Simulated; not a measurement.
# MoSe2: settings compared

The runs below take MoSe2 through relaxation of cell and atoms, with LDA, PBE, PBEsol.

Everything below comes from runs of the program. Logs are shortened: lines on timing, memory, paths and dates and some standing lists are left out, and cuts for length are marked.

## 1. The slab as given

The cell holds a slab with vacuum, 6 atoms: a = 3.321 Å, b = 3.321 Å, c = 22.894 Å, α = 90.00°, β = 90.00°, γ = 120.00°.

## 2. Relaxation of cell and atoms, LDA

input.yaml reads:

```yaml
crystal:
  lattice:
    - [3.3210629485, 0.0, 0.0]
    - [-1.6605314743, 2.876124881, 0.0]
    - [0.0, 0.0, 22.89380692]
  atoms:
    - { symbol: Mo, position: [0.3333333333, 0.6666666667, 0.85196345] }
    - { symbol: Mo, position: [0.6666666667, 0.3333333333, 0.14803655] }
    - { symbol: Se, position: [0.6666666667, 0.3333333333, 0.77976206] }
    - { symbol: Se, position: [0.3333333333, 0.6666666667, 0.07576083] }
    - { symbol: Se, position: [0.6666666667, 0.3333333333, 0.92423917] }
    - { symbol: Se, position: [0.3333333333, 0.6666666667, 0.22023794] }
hamiltonian:
  xc: lda
  pseudopotentials: { kind: paw }
kpoints:
  mp_grid: { grid: [9, 9, 2] }
scf:
  occupations: { method: fermi_dirac, width: 0.05 }
output:
  forces: true
  stress: true
  eigenvalues: true
  write_density: true
  write_potential: true
  elf: true
  volumetric_format: npy
relax:
  f_tol: 0.01
  max_steps: 40
  cell: { stress_tol: 0.05 }
```

Potentials or basis: built-in PAW.

Run with:

```console
$ dft run input.yaml --threads 2 --pin off --max-ram 5632MiB --backend cpu --events-out ev --progress --plain --runs-dir out
```

The log of the run:

```text
Warning: RAYON_NUM_THREADS=2 ignored (pool sized by the plan → 2); use --threads N
Engine: dft, x86_64-unknown-linux-gnu
Pseudopotentials: kind: paw
Pseudopotential: Mo, paw, valence charge 14, recommended cutoff 420 eV (normal), Mo.paw
Pseudopotential: Se, paw, valence charge 16, recommended cutoff 420 eV (normal), Se.paw
Functional definition: SPW92
  exchange = slater_x
  correlation = pw_c
Crystal: 6 atoms, lattice volume = 218.677 Å³
Basis set: ecut = 420 eV, 4337 PW (Γ)
Bands: 56, of which v1, the nominal top of the filled ones, is band 46 counted from 1 (45 counted from 0)
Symmetry: 12 space group operations
Space group: P-3m1 (ITA 164), of the structure as read, at distance tolerance 6.0e-5 Å
k-points: 24 of 162
Non-local potential: Mo, projectors of the file, l = 0: 3, l = 1: 2, l = 2: 2, l = 3: 1
Non-local potential: Se, projectors of the file, l = 0: 2, l = 1: 2, l = 2: 3, l = 3: 1
PAW form: soft (Blöchl's): semilocal exchange-correlation on the pseudo side does not see the compensation charge
PAW frozen core: Mo, regenerated for the run's functional, and the local potential with it (the file was generated under x = pbe(κ = 0.804, μ = 0.2195149727645171), c = pbe(β = 0.06672455060314922))
PAW frozen core: Se, regenerated for the run's functional, and the local potential with it (the file was generated under x = pbe(κ = 0.804, μ = 0.2195149727645171), c = pbe(β = 0.06672455060314922))
PAW one-centre angular grid: Mo, 590 points (default); XC on 64 Gauss nodes
PAW one-centre angular grid: Se, 590 points (default); XC on 64 Gauss nodes
Initial density: superposition of atomic densities (neutral atoms: chi_scale 0, normalization atom), corrected by the library's trained network
Initial wavefunctions: pseudopotential atomic-orbital guess
Functional: x = slater, c = lda
SCF iter   1: F=—  HF=-31222.871062 eV  |F-HF|=—  |Δ(HF+E_count)|=         —  Δρ=5.51e-3  dr2=1.14e-1  ethr=1.77e-3  ⟨swp⟩=8.9  Hψ=5433  notcnv=0
preconditioner: auto → Resta (q_TF=auto, 2.362 Å⁻¹)  ε∞=4.2  [insulator: Δε(μ)=1.247 eV  Ē_g=8.358 eV  σ=0.050 eV  W_gap=1.00  n_scr=58 (ndim 8)  ℏωp=15.1 eV  f_vac=0.435  D(μ)=0.00/eV (n_scr^D=0)  ε∞_Penn≈4.2  vacuum switching on, ρ_ref=5.1e-3 e/Å³]
SCF iter   2: F=—  HF=-31222.866233 eV  |F-HF|=—  |Δ(HF+E_count)|=   4.83e-3  Δρ=3.13e-3  dr2=4.66e-2  ethr=1.24e-4  ⟨swp⟩=2.3  Hψ=2089  notcnv=0  defer=48
SCF iter   3: F=—  HF=-31222.862929 eV  |F-HF|=—  |Δ(HF+E_count)|=   3.30e-3  Δρ=2.01e-3  dr2=4.05e-3  ethr=5.06e-5  ⟨swp⟩=2.0  Hψ=1704  notcnv=0  defer=48
SCF iter   4: F=—  HF=-31222.863486 eV  |F-HF|=—  |Δ(HF+E_count)|=   5.56e-4  Δρ=4.05e-4  dr2=1.89e-4  ethr=4.40e-6  ⟨swp⟩=2.0  Hψ=1686  notcnv=0  defer=48
SCF iter   5: F=—  HF=-31222.863545 eV  |F-HF|=—  |Δ(HF+E_count)|=   5.92e-5  Δρ=1.27e-4  dr2=7.84e-5  ethr=2.05e-7  ⟨swp⟩=2.0  Hψ=2256  notcnv=0  defer=48
SCF iter   6: F=—  HF=-31222.863448 eV  |F-HF|=—  |Δ(HF+E_count)|=   9.68e-5  Δρ=4.86e-5  dr2=8.54e-6  ethr=8.52e-8  ⟨swp⟩=2.0  Hψ=1512  notcnv=0  defer=48
SCF iter   7: F=—  HF=-31222.863451 eV  |F-HF|=—  |Δ(HF+E_count)|=   2.98e-6  Δρ=1.28e-5  dr2=1.02e-6  ethr=9.29e-9  ⟨swp⟩=2.1  Hψ=1561  notcnv=0  defer=48
SCF iter   8: F=—  HF=-31222.863452 eV  |F-HF|=—  |Δ(HF+E_count)|=   7.81e-7  Δρ=4.10e-6  dr2=1.01e-7  ethr=1.11e-9  ⟨swp⟩=2.1  Hψ=1790  notcnv=0  defer=48
iter 9 did not close the SCF: its close was put off until two iterations running show no level that it waits for move by more than its bar (scf_convergence_deferred on its scf_iter line)
[... 86 lines left out ...]
WARN: The output density's exchange-correlation potential varies sharply where the density is thin. Do not read a vacuum level from v_tot or v_xc, or from such a field of the output density. On a cell that repeats whose density bears no net charge and no dipole along the vacuum's axis use v_es (v_loc + v_h of the components); under efield.dipole_correction with no amplitude use v_es + v_field, which holds any external_charges[].barrier, or the levels of the report's work_function block, which leave it out; under a non-zero efield.amplitude the vacuum is tilted and has no level; on a cell that repeats and bears such a dipole with no correction it is tilted too, and efield.dipole_correction with no amplitude gives each side of its ramp a level where efield: is served; in a cell that repeats whose density bears a net charge (total_charge, or a fill off its count) it is curved and has none; of a slab under crystal.periodic whose density bears no net charge use v_es, which has a level on each side, short of where the two are joined; of another it falls or rises all the way out and has none; of a slab beside external_charges read slab_vacuum_level instead, which it has where they leave it neutral. The grid or the basis barely resolves most such structure, and the values can differ between equally converged runs; as a rule a tighter scf.convergence.dr2_threshold does not remove it. Where the density itself ripples (under the LDA too) a higher basis.ecutwfc lessens it. The files hold the spikes' plane waves up to the density's cutoff. Files: v_tot_of_output_density and the like, and their columns of v_z.tsv (output.write_potential); v_xc_of_output_density and the like, and their columns of v_comp_z.tsv (output.write_potential_components). Measured: with its Gaussian average of σ = 0.25 Å subtracted twice, the exchange-correlation potential is over 0.1 eV at 98 of the grid points where the equally averaged density (valence and model cores) is under 1e-3 e/Å³, and 0.154 eV at the most among them, at an averaged density of 2.1e-5 e/Å³. The input density's (outcome.potential() and, of a run that writes arrays, v_tot and v_xc) is over 0.1 eV, so measured, at 98 points of its own thin density, 0.154 eV at the most. See output.write_potential in the manual, Limitations
SCF converged after 6 iterations
Free energy (F): -31222.999465 eV
Harris-Foulkes:  -31222.999465 eV  (|F-HF|=7.28e-12)
Internal energy: -31222.999464 eV  (E = F + TS)
E sigma→0 (E₀):  -31222.999464 eV
Entropy (-TS):   -0.000001 eV (-0.000 meV/atom)
Fermi energy:    5.331258 eV
--- Per-component energies (eV) ---
  E_band       = -2324.705551
  E_kinetic    = 1366.980974
  E_local      = -80921.648551  (includes V_loc(G=0)·N_el)
  E_nonlocal   = -2059.315687
  E_hartree    = 39793.859459
  E_xc         = -783.231127
  E_vxc        = -856.490715  (∫ρ·V_xc dr)
  E_paw        = -13487.388385  (= ΣΔE_a)
  E_vpaw       = 558.053014  (= ΣTr[D̂ρ^β])
  E_aug_tail   = -0.002416  (compensation charges beyond the density's cutoff)
  E_ewald      = 24857.931187
  E_core_change = 9.815082  (= ΣΔE_core)
  E_smearing   = -0.000001  (= −TS)
  E_closure    = -0.000000  (closes the sum)
  Σ components = -31222.999465   (vs F -31222.999465, Δ=0.00e0)
--- Forces (eV/Å), atoms counted from 1 ---
  atom   1  Mo    -0.00000000    -0.00000000    -0.00639669
  atom   2  Mo     0.00000000     0.00000000     0.00639669
  atom   3  Se    -0.00000000     0.00000000    -0.00286670
  atom   4  Se     0.00000000    -0.00000000    -0.00912413
  atom   5  Se    -0.00000000     0.00000000     0.00912413
  atom   6  Se     0.00000000    -0.00000000     0.00286670
  max |Σ_I F_I| component: 2.31e-18 eV/Å
--- Stress (GPa, compression-positive) ---
       -0.004350       0.000000       0.000000
       -0.000000      -0.004350      -0.000000
        0.000000      -0.000000       0.029630
  P = ⅓ Tr σ = 0.0070 GPa (0.070 kbar)
--- Band table (eV; the first three rows and the last of 24) ---
  k-point 0: bands = ["-56.0730", "-56.0730", "-42.9980", "-42.9980", "-42.9979", "-42.9979", "-42.9810", "-42.9810", "-42.9810", "-42.9810", "-42.9632", "-42.9632", "-42.9628", "-42.9628", "-42.9491", "-42.9487", "-42.9402", "-42.9402", "-42.9402", "-42.9402", "-42.9239", "-42.9239", "-30.3313", "-30.3313", "-30.0875", "-30.0875", "-30.0875", "-30.0875", "-10.0723", "-9.8886", "-9.0222", "-8.7670", "-1.4784", "-0.8217", "1.9166", "2.3555", "2.3555", "2.3644", "2.3644", "3.1787", "3.3968", "3.3968", "3.4246", "3.4246", "3.9870", "4.7963", "7.5385", "7.5385", "7.5917", "7.5917", "7.7921", "7.7921", "7.8998", "7.8998", "9.4332", "9.6569"]
  k-point 1: bands = ["-56.0730", "-56.0730", "-42.9980", "-42.9980", "-42.9979", "-42.9979", "-42.9810", "-42.9810", "-42.9810", "-42.9810", "-42.9632", "-42.9632", "-42.9628", "-42.9628", "-42.9491", "-42.9487", "-42.9402", "-42.9402", "-42.9402", "-42.9402", "-42.9239", "-42.9239", "-30.3313", "-30.3312", "-30.0875", "-30.0875", "-30.0875", "-30.0875", "-10.0723", "-9.8886", "-9.0222", "-8.7670", "-1.4784", "-0.8217", "1.9167", "2.3555", "2.3555", "2.3644", "2.3644", "3.1787", "3.3968", "3.3968", "3.4246", "3.4246", "3.9870", "4.7963", "7.5385", "7.5385", "7.5917", "7.5917", "7.7921", "7.7921", "7.8998", "7.8998", "9.4763", "9.5870"]
  k-point 2: bands = ["-56.0696", "-56.0696", "-42.9980", "-42.9979", "-42.9974", "-42.9973", "-42.9809", "-42.9809", "-42.9804", "-42.9804", "-42.9633", "-42.9633", "-42.9630", "-42.9628", "-42.9488", "-42.9484", "-42.9404", "-42.9404", "-42.9403", "-42.9403", "-42.9236", "-42.9236", "-30.3230", "-30.3230", "-30.1248", "-30.1248", "-30.0959", "-30.0959", "-9.8917", "-9.7097", "-8.9186", "-8.6754", "-1.2661", "-0.6103", "1.6426", "1.9112", "1.9329", "2.4663", "2.5345", "2.5501", "3.1114", "3.1455", "3.4347", "3.7421", "3.9969", "4.5874", "7.1141", "7.1374", "7.1434", "7.2998", "7.4780", "7.6393", "7.8071", "7.8776", "9.7508", "9.9709"]
  k-point 23: bands = ["-56.0403", "-56.0403", "-42.9951", "-42.9951", "-42.9948", "-42.9947", "-42.9781", "-42.9781", "-42.9777", "-42.9777", "-42.9650", "-42.9643", "-42.9638", "-42.9638", "-42.9461", "-42.9461", "-42.9418", "-42.9418", "-42.9410", "-42.9410", "-42.9210", "-42.9210", "-30.3239", "-30.3239", "-30.2838", "-30.2838", "-30.2512", "-30.2512", "-7.7436", "-7.7436", "-7.6935", "-7.6935", "-0.8263", "-0.7013", "-0.2307", "-0.2307", "0.2864", "0.4667", "0.9689", "0.9689", "1.5096", "1.5096", "2.3975", "2.3975", "4.4466", "4.5763", "6.1562", "6.1562", "6.7748", "7.3917", "7.7760", "7.7760", "9.1435", "9.1435", "10.8154", "11.5946"]
--- Relaxed structure (5 steps of the walk, 5 accepted, 1 SCFs on fresh bases) ---
  F+E_penalty+E_count = -31222.99946479 eV   max|allowed force component| = 9.124e-3 eV/Å   (the final SCF, on the basis selected at the relaxed cell)
  cell:  # Å, volume = 207.4760 Å³
    - [3.2465855572583235, 2.8220094007235782e-11, -2.2294749669546824e-33]
    - [-1.623292778653601, 2.8116255681312565, 7.272817257101662e-35]
    - [-1.5368925617313613e-32, -8.294340809343855e-33, 22.729167877232065]
  atoms:
    - { symbol: Mo, position: [0.3333333333333333, 0.6666666666666666, 0.8600343547136814] }
    - { symbol: Mo, position: [0.6666666666666667, 0.33333333333333326, 0.13996564528631836] }
    - { symbol: Se, position: [0.6666666666666667, 0.33333333333333326, 0.7872467635267298] }
    - { symbol: Se, position: [0.3333333333333333, 0.6666666666666666, 0.06701863994761577] }
    - { symbol: Se, position: [0.6666666666666667, 0.33333333333333326, 0.9329813600523842] }
    - { symbol: Se, position: [0.3333333333333333, 0.6666666666666666, 0.21275323647327] }
```

It took 2.6 min on 2 threads of Intel Xeon at 2.50GHz (Skylake/Cascade Lake), shared host; peak memory 0.64 GiB.

Results:

```yaml
Free_energy: -31222.9995 eV
Relaxed_volume: 34.58 Å³/atom
Relaxed_cell: a = 3.247 Å, b = 3.247 Å, c = 22.729 Å, α = 90.00°, β = 90.00°, γ = 120.00°
Space_group_after_relaxing_to_0.05_Å: P-3m1 (No. 164)
Energy_gained_by_relaxing: 22.7 meV/atom
Ionic_steps: 6
Largest_force_after_relaxing: 0.009 eV/Å
Band_gap_on_the_k_mesh: 1.20 eV, indirect (least direct gap 1.58 eV)
```

Forces on the atoms (eV/Å):
```
Mo   0.000  0.000 -0.006
Mo   0.000  0.000  0.006
Se   0.000  0.000 -0.003
Se   0.000  0.000 -0.009
Se   0.000  0.000  0.009
Se   0.000  0.000  0.003
```

Step by step:
```
step  energy change (eV)  largest force (eV/Å)  volume (Å³)
   1              0.0000                0.4130       218.68
   2             -0.0169                0.0754       195.95
   3             -0.1341                0.1038       206.79
   4             -0.1363                0.0484       208.56
   5             -0.1371                0.0090       207.48
   6             -0.1360                0.0091       207.48
```

Final structure:
```yaml
crystal:
  lattice:
    - [3.24659, 0.00000, 0.00000]
    - [-1.62329, 2.81163, 0.00000]
    - [0.00000, 0.00000, 22.72917]
  atoms:
    - { symbol: Mo, position: [0.33333, 0.66667, 0.86003] }
    - { symbol: Mo, position: [0.66667, 0.33333, 0.13997] }
    - { symbol: Se, position: [0.66667, 0.33333, 0.78725] }
    - { symbol: Se, position: [0.33333, 0.66667, 0.06702] }
    - { symbol: Se, position: [0.66667, 0.33333, 0.93298] }
    - { symbol: Se, position: [0.33333, 0.66667, 0.21275] }
```

Caveat: odd divisions of the mesh miss points on the zone boundary, where band edges often lie, so the gap on the mesh can be too wide; the plane-wave basis is chosen anew once the cell has moved, so the energies of steps on either side of that aren't comparable; the PAW data sets come from PBE, with cores solved anew for the run's functional, which leaves a small shift of forces and pressure.

[end of part 1 of 2]
